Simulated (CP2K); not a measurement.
Crystal: V.

```
V
1.0
     2.62293    0.00000    0.00000
    -0.87431    2.47292    0.00000
    -0.87431   -1.23646    2.14161
V
1
Direct
  0.00000 0.00000 0.00000
```

* Program: CP2K 2026.2
* Task: single point
* Functional: PBE
* Potentials or basis: POTENTIAL_UZH V GTH-PBE-q13; TZVP-MOLOPT-PBE-GTH basis
* Density cutoff: 6123 eV
* k mesh: 12 × 12 × 12
* Occupations: fermi-dirac, width 0.05 eV
* Spin: collinear spin, ferromagnetic start
* Starting moments: [2.0] μB

On this cell: pressure -4.6 GPa; net moment 0.00 μB per cell.

The same run follows on a disturbed copy (cell strained at random at fixed volume):

```
V
1.0
     2.66472    0.00000    0.00000
    -0.79817    2.46897    0.00000
    -0.92946   -1.20816    2.11140
V
1
Direct
  0.01027 0.00456 0.99881
```

**Question.** What changes?

**Answer.** The energy moves by +3.0 meV/atom; pressure -4.6 GPa; net moment 0.00 μB per cell.

Stress tensor (GPa, compression positive):
```
-5.17 -1.55  0.11
-1.55 -5.10 -0.06
 0.11 -0.06 -3.61
```

Caveats: the basis of atomic orbitals isn't converged, which shifts pressures, moduli and gaps.

Timing: of two timed runs behind this (PBE single point), the shorter took 3.5 min of wall time and the longer 7.7 min, on 2 threads of Arm Neoverse V2. Launch command: `OMP_NUM_THREADS=2 cp2k.psmp -i v_scf.inp -o v_scf.out`. The hosts were shared with other jobs, which can slow a run.
